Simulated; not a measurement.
# CSO (R3m): a series of runs

The runs below take CSO through single point, with PBE.

Program: an electronic-structure code. These are calculated values, not measurements. Logs are shortened: lines on timing, memory, paths and dates and some standing lists are left out, and cuts for length are marked.

## Step 1: The crystal as given

It takes space group R3m (No. 160, trigonal). Conventional cell: a = 6.588 Å, b = 6.588 Å, c = 6.071 Å, α = 90.00°, β = 90.00°, γ = 120.00°. Around S (site symmetry 3m) lie 1 C at 1.56 Å. O (site symmetry 3m) has 1 C at 1.18 Å as nearest neighbours. Around C (site symmetry 3m) lie 1 O at 1.18 Å.

The cell comes from a database or a generator and needn't be the stable form of this composition.

## Step 2: Single point, PBE, 23.83 Å³/atom (volume scaled by 0.94)

Contents of input.yaml:

```yaml
crystal:
  lattice:
    - [3.2267458917, 1.8629626092, 1.9822116695]
    - [-3.2267458917, 1.8629626092, 1.9822116695]
    - [0.0, -3.7259252184, 1.9822116695]
  atoms:
    - { symbol: S, position: [0.541004, 0.541004, 0.541004] }
    - { symbol: O, position: [0.991493, 0.991493, 0.991493] }
    - { symbol: C, position: [0.797703, 0.797703, 0.797703] }
kpoints:
  mp_grid: { grid: [7, 7, 7] }
scf:
  occupations: { method: fermi_dirac, width: 0.05 }
hamiltonian:
  xc: pbe
  pseudopotentials: { kind: all_electron, lapw: { basis_error: 0.001 } }
output:
  forces: true
  stress: true
  eigenvalues: true
```

Potentials or basis: all-electron LAPW, scalar-relativistic.

Run with:

```
$ dft run input.yaml --threads 2 --pin off --max-ram 5120MiB --backend cpu --events-out ev --progress --plain --runs-dir out
```

Output:

```text
Warning: RAYON_NUM_THREADS=2 ignored (pool sized by the plan → 2); use --threads N
LAPW: plane waves up to 15.313 Å⁻¹, error target 1.0e-3 eV per atom; small_component_spin mean_spin; C in spheres of 0.549 Å, 6 of its electrons in bands, Dirac shells []; O in spheres of 0.603 Å, 8 of its electrons in bands, Dirac shells []; S in spheres of 0.678 Å, 14 of its electrons in bands, Dirac shells [] (how accurate: hamiltonian.pseudopotentials.lapw.basis_error, Limitations)
Engine: dft, x86_64-unknown-linux-gnu
Pseudopotentials: kind: all_electron
Pseudopotential: S, LAPW, valence charge 14, lapw/all_electron/scalar/gaussian/S, Koelling and Harmon's equation, gaussian nucleus
Pseudopotential: O, LAPW, valence charge 8, lapw/all_electron/scalar/gaussian/O, Koelling and Harmon's equation, gaussian nucleus
Pseudopotential: C, LAPW, valence charge 6, lapw/all_electron/scalar/gaussian/C, Koelling and Harmon's equation, gaussian nucleus
Functional definition: PBE
  parameter kappa = 0.804
  parameter beta = 0.06672455060314922
  exchange = pbe_x(kappa = kappa, mu = beta*pi^2/3)
  correlation = pbe_c(beta = beta)
Crystal: 3 atoms, lattice volume = 71.494 Å³
Basis set: ecut = 893.3519560101886 eV, 4353 PW (Γ), exchange–correlation at level 2
Bands: 18, of which v1, the nominal top of the filled ones, is band 14 counted from 1 (13 counted from 0)
Symmetry: 6 space group operations
Space group: R3m (ITA 160), of the structure as read, at distance tolerance 4.2e-5 Å
k-points: 44 of 343 (time reversal used)
Non-local potential: S, projectors of the file, none
Non-local potential: O, projectors of the file, none
Non-local potential: C, projectors of the file, none
Initial density: superposition of atomic densities (chi_scale 0.1, normalization cell, long waves kept (reshape's long-wave potential 0.12 eV rms))
Initial wavefunctions: plane waves of lowest kinetic energy (no species holds an atomic orbital)
Functional: x = pbe(κ = 0.804, μ = 0.2195149727645171), c = pbe(β = 0.06672455060314922)
iter 1 solved again at ethr=1.56e-2 eV; its pass at ethr=1.00e-1 eV (dr2=4.38e0 eV) is discarded
SCF iter   1: F=—  HF=-13948.382407 eV  |F-HF|=—  |Δ(HF+E_count)|=         —  Δρ=7.93e-2  dr2=4.48e0  ethr=1.56e-2  ⟨swp⟩=2.1  Hψ=5330  notcnv=0
preconditioner: auto → none  [insulator: Δε(μ)=5.101 eV  Ē_g=12.351 eV  σ=0.050 eV  W_gap=1.00  n_scr=12 (ndim 8)  ℏωp=16.4 eV  f_vac=0.265  D(μ)=0.00/eV (n_scr^D=0)  ε∞_Penn≈2.8]
SCF iter   2: F=—  HF=-13947.816494 eV  |F-HF|=—  |Δ(HF+E_count)|=   5.66e-1  Δρ=6.20e-2  dr2=3.22e0  ethr=1.56e-2  ⟨swp⟩=3.0  Hψ=2509  notcnv=0
iter 3 solved again at ethr=7.25e-4 eV; its pass at ethr=1.15e-2 eV (dr2=2.03e-1 eV) is discarded
SCF iter   3: F=—  HF=-13947.048016 eV  |F-HF|=—  |Δ(HF+E_count)|=   7.68e-1  Δρ=2.08e-2  dr2=2.03e-1  ethr=7.25e-4  ⟨swp⟩=2.0  Hψ=4207  notcnv=0
SCF iter   4: F=—  HF=-13947.003725 eV  |F-HF|=—  |Δ(HF+E_count)|=         —  Δρ=8.09e-3  dr2=3.24e-2  ethr=7.23e-4  ⟨swp⟩=3.0  Hψ=2354  notcnv=0
the basis was enlarged: its passes take 552.2 KiB over the memory plan, 2 of 2 planned eigensolver slots
SCF iter   5: F=—  HF=-13946.995231 eV  |F-HF|=—  |Δ(HF+E_count)|=   8.49e-3  Δρ=2.79e-3  dr2=2.44e-3  ethr=1.16e-4  ⟨swp⟩=3.0  Hψ=2102  notcnv=0
SCF iter   6: F=—  HF=-13946.994905 eV  |F-HF|=—  |Δ(HF+E_count)|=   3.26e-4  Δρ=4.93e-4  dr2=8.97e-5  ethr=8.71e-6  ⟨swp⟩=2.0  Hψ=1848  notcnv=0
SCF iter   7: F=—  HF=-13946.994916 eV  |F-HF|=—  |Δ(HF+E_count)|=   1.17e-5  Δρ=8.13e-5  dr2=3.23e-6  ethr=3.20e-7  ⟨swp⟩=3.0  Hψ=1906  notcnv=0
SCF iter   8: F=—  HF=-13946.994916 eV  |F-HF|=—  |Δ(HF+E_count)|=  5.17e-10  Δρ=2.63e-5  dr2=4.36e-7  ethr=1.15e-8  ⟨swp⟩=3.0  Hψ=1940  notcnv=0
SCF iter   9: F=-13946.994916 eV  HF=-13946.994916 eV  |F-HF|=9.71e-10  |Δ(HF+E_count)|=   9.41e-8  Δρ=3.25e-6  dr2=3.98e-9  ethr=1.56e-9  ⟨swp⟩=3.0  Hψ=1965  notcnv=0
SCF 1 converged in 9 iterations: F = -13946.994916 eV  dr2 = 3.98e-9
SCF converged after 9 iterations
Free energy (F): -13946.994916 eV
Harris-Foulkes:  -13946.994916 eV  (|F-HF|=9.71e-10)
Internal energy: -13946.994916 eV  (E = F + TS)
E sigma→0 (E₀):  -13946.994916 eV
Fermi energy:    1.421859 eV
--- Per-component energies (eV) ---
  E_band       = -2981.965623
  E_kinetic    = 13993.693604
  E_xc         = -1074.856495
  E_electrostatic = -26865.832026  (all electrons and nuclei)
  E_smearing   = -0.000000  (= −TS)
  E_closure    = 0.000000  (closes the sum)
  E_atoms      = -13927.118768  (free atoms, spherical and without spin; not in F)
  Σ components = -13946.994916   (vs F -13946.994916, Δ=0.00e0)
  Basis errors (estimates in eV, not in F): energy 6.1e-4 per atom: plane waves 5.7e-4 (3.6e-4 summed), levels above the bands 2.8e-63, relativity 1.3e-7, radial functions 4.0e-5, core shells 1.2e-9; eigenvalues (radial functions only) 3.8e-6; not estimated: angular momenta, meshes, grids; target (lapw.basis_error) 1.0e-3; muffin-tin radii C 0.549 Å, O 0.603 Å, S 0.678 Å
--- Forces (eV/Å), atoms counted from 1 ---
  atom   1  S     -0.00000000     0.00000000    -2.07843640
  atom   2  O      0.00000000    -0.00000000     1.86925102
  atom   3  C      0.00000000    -0.00000000     0.20913094
  max |Σ_I F_I| component: 5.44e-5 eV/Å
--- Stress (GPa, compression-positive) ---
        0.477650      -0.000000       0.000000
       -0.000000       0.477650      -0.000000
        0.000000      -0.000000      12.426508
  P = ⅓ Tr σ = 4.4606 GPa (44.606 kbar)
--- Band table (eV; the first three rows and the last of 44) ---
  k-point 0: bands = ["-506.6403", "-266.8236", "-204.7970", "-149.6699", "-149.5124", "-149.5124", "-22.5290", "-14.7007", "-7.5545", "-5.4289", "-5.4289", "-5.1580", "-1.2763", "-1.2763", "4.0105", "4.0105", "4.7083", "7.7938"]
  k-point 1: bands = ["-506.6403", "-266.8236", "-204.7970", "-149.6699", "-149.5124", "-149.5124", "-22.5271", "-14.6985", "-7.4923", "-5.5036", "-5.4318", "-5.2325", "-1.3413", "-1.2484", "4.0367", "4.0740", "5.0863", "7.7731"]
  k-point 2: bands = ["-506.6403", "-266.8236", "-204.7970", "-149.6699", "-149.5124", "-149.5124", "-22.5228", "-14.6937", "-7.3285", "-5.7172", "-5.4381", "-5.3718", "-1.4799", "-1.1845", "4.0953", "4.3253", "5.9399", "7.7343"]
  k-point 43: bands = ["-506.6403", "-266.8236", "-204.7970", "-149.6699", "-149.5124", "-149.5124", "-22.5057", "-14.6138", "-7.2274", "-5.7930", "-5.7775", "-5.6354", "-1.6448", "-1.6051", "4.7638", "4.8052", "6.7865", "8.4797"]
```

Run time: 41 s. Hardware: 2 threads of Intel Xeon 6975P-C (Granite Rapids), shared host; peak memory 2.3 GiB.

Results:

| Item | Value |
| --- | --- |
| Free energy | -13946.9949 eV |
| Pressure | 4.5 GPa |
| Largest force | 2.078 eV/Å |
| Band gap on the k mesh | 5.07 eV, indirect (least direct gap 5.22 eV) |

Caveat: an odd mesh through Γ misses points on the zone boundary, where band edges often lie; forces of over 1 eV/Å show positions far from the minimum, so gaps and moduli don't describe the material at rest.

## Step 3: Single point, PBE, 24.34 Å³/atom (volume scaled by 0.96)

input.yaml: that of step 2 with these lines changed.

```diff
@@ -2,5 +2,5 @@
   lattice:
-    - [3.2267458917, 1.8629626092, 1.9822116695]
-    - [-3.2267458917, 1.8629626092, 1.9822116695]
-    - [0.0, -3.7259252184, 1.9822116695]
+    - [3.2494702031, 1.8760824964, 1.9961713666]
+    - [-3.2494702031, 1.8760824964, 1.9961713666]
+    - [0.0, -3.7521649929, 1.9961713666]
   atoms:
```

Potentials or basis: all-electron LAPW, scalar-relativistic.

Run with:

```
$ dft run input.yaml --threads 2 --pin off --max-ram 5120MiB --backend cpu --events-out ev --progress --plain --runs-dir out
```

Wall time 43 s (2 threads of Intel Xeon 6975P-C (Granite Rapids), shared host); peak memory 2.3 GiB.

Results (log left out):

```
Free energy            : -13947.0294 eV
Pressure               : 2.8 GPa
Largest force          : 1.433 eV/Å
Band gap on the k mesh : 5.02 eV, indirect (least direct gap 5.16 eV)
```

Caveat: an odd mesh through Γ misses points on the zone boundary, where band edges often lie; forces of over 1 eV/Å show positions far from the minimum, so gaps and moduli don't describe the material at rest.

## Step 4: Single point, PBE, 24.85 Å³/atom (volume scaled by 0.98)

input.yaml: that of step 3 with these lines changed.

```diff
@@ -2,5 +2,5 @@
   lattice:
-    - [3.2494702031, 1.8760824964, 1.9961713666]
-    - [-3.2494702031, 1.8760824964, 1.9961713666]
-    - [0.0, -3.7521649929, 1.9961713666]
+    - [3.2718810506, 1.8890214053, 2.0099385007]
+    - [-3.2718810506, 1.8890214053, 2.0099385007]
+    - [0.0, -3.7780428106, 2.0099385007]
   atoms:
```

Run with:

```
$ dft run input.yaml --threads 2 --pin off --max-ram 5120MiB --backend cpu --events-out ev --progress --plain --runs-dir out
```

Wall time 45 s (2 threads of Intel Xeon 6975P-C (Granite Rapids), shared host); peak memory 2.3 GiB.

Results (log left out):

* Free energy: -13947.0493 eV
* Pressure: 1.4 GPa
* Largest force: 0.833 eV/Å
* Band gap on the k mesh: 4.97 eV, indirect (least direct gap 5.11 eV)

Caveat: an odd mesh through Γ misses points on the zone boundary, where band edges often lie.

## Step 5: Single point, PBE, 25.35 Å³/atom

input.yaml: that of step 4 with these lines changed.

```diff
@@ -2,5 +2,5 @@
   lattice:
-    - [3.2718810506, 1.8890214053, 2.0099385007]
-    - [-3.2718810506, 1.8890214053, 2.0099385007]
-    - [0.0, -3.7780428106, 2.0099385007]
+    - [3.2939890256, 1.9017854506, 2.0235195782]
+    - [-3.2939890256, 1.9017854506, 2.0235195782]
+    - [0.0, -3.8035709013, 2.0235195782]
   atoms:
```

Run with:

```
$ dft run input.yaml --threads 2 --pin off --max-ram 5120MiB --backend cpu --events-out ev --progress --plain --runs-dir out
```

It took 50 s on 2 threads of Intel Xeon 6975P-C (Granite Rapids), shared host; peak memory 2.3 GiB.

Results (log left out):

| Property | Result |
| --- | --- |
| Free energy | -13947.0558 eV |
| Pressure | 0.0 GPa |
| Largest force | 0.932 eV/Å |
| Band gap on the k mesh | 4.92 eV, indirect (least direct gap 5.05 eV) |

Caveat: an odd mesh through Γ misses points on the zone boundary, where band edges often lie.

## Step 6: Single point, PBE, 25.86 Å³/atom (volume scaled by 1.02)

input.yaml: that of step 5 with these lines changed.

```diff
@@ -2,5 +2,5 @@
   lattice:
-    - [3.2939890256, 1.9017854506, 2.0235195782]
-    - [-3.2939890256, 1.9017854506, 2.0235195782]
-    - [0.0, -3.8035709013, 2.0235195782]
+    - [3.3158041582, 1.9143804233, 2.0369207607]
+    - [-3.3158041582, 1.9143804233, 2.0369207607]
+    - [0.0, -3.8287608467, 2.0369207607]
   atoms:
```

Potentials or basis: all-electron LAPW, scalar-relativistic.

Run with:

```
$ dft run input.yaml --threads 2 --pin off --max-ram 5120MiB --backend cpu --events-out ev --progress --plain --runs-dir out
```

It took 41 s on 2 threads of Intel Xeon 6975P-C (Granite Rapids), shared host; peak memory 2.3 GiB.

It converged, with:

```yaml
Free_energy: -13947.0503 eV
Pressure: -1.2 GPa
Largest_force: 1.392 eV/Å
Band_gap_on_the_k_mesh: 4.87 eV, indirect (least direct gap 5.00 eV)
```

Caveat: an odd mesh through Γ misses points on the zone boundary, where band edges often lie; forces of over 1 eV/Å show positions far from the minimum, so gaps and moduli don't describe the material at rest.

## Step 7: Single point, PBE, 26.37 Å³/atom (volume scaled by 1.04)

input.yaml: that of step 6 with these lines changed.

```diff
@@ -2,5 +2,5 @@
   lattice:
-    - [3.3158041582, 1.9143804233, 2.0369207607]
-    - [-3.3158041582, 1.9143804233, 2.0369207607]
-    - [0.0, -3.8287608467, 2.0369207607]
+    - [3.3373359574, 1.9268118133, 2.0501478895]
+    - [-3.3373359574, 1.9268118133, 2.0501478895]
+    - [0.0, -3.8536236267, 2.0501478895]
   atoms:
```

Run with:

```
$ dft run input.yaml --threads 2 --pin off --max-ram 5120MiB --backend cpu --events-out ev --progress --plain --runs-dir out
```

Wall time 42 s (2 threads of Intel Xeon 6975P-C (Granite Rapids), shared host); peak memory 2.3 GiB.

The run converged. Its results:

```
Free energy            : -13947.0338 eV
Pressure               : -2.3 GPa
Largest force          : 2.078 eV/Å
Band gap on the k mesh : 4.82 eV, indirect (least direct gap 4.94 eV)
```

Caveat: an odd mesh through Γ misses points on the zone boundary, where band edges often lie; forces of over 1 eV/Å show positions far from the minimum, so gaps and moduli don't describe the material at rest.

## Step 8: Single point, PBE, 26.87 Å³/atom (volume scaled by 1.06)

input.yaml: that of step 7 with these lines changed.

```diff
@@ -2,5 +2,5 @@
   lattice:
-    - [3.3373359574, 1.9268118133, 2.0501478895]
-    - [-3.3373359574, 1.9268118133, 2.0501478895]
-    - [0.0, -3.8536236267, 2.0501478895]
+    - [3.3585934474, 1.9390848309, 2.0632065084]
+    - [-3.3585934474, 1.9390848309, 2.0632065084]
+    - [0.0, -3.878169662, 2.0632065084]
   atoms:
```

Run with:

```
$ dft run input.yaml --threads 2 --pin off --max-ram 5120MiB --backend cpu --events-out ev --progress --plain --runs-dir out
```

Run time: 44 s. Hardware: 2 threads of Intel Xeon 6975P-C (Granite Rapids), shared host; peak memory 2.3 GiB.

The run converged. Its results:

| Item | Value |
| --- | --- |
| Free energy | -13947.0074 eV |
| Pressure | -3.3 GPa |
| Largest force | 2.720 eV/Å |
| Band gap on the k mesh | 4.77 eV, indirect (least direct gap 4.88 eV) |

Caveat: an odd mesh through Γ misses points on the zone boundary, where band edges often lie; forces of over 1 eV/Å show positions far from the minimum, so gaps and moduli don't describe the material at rest.
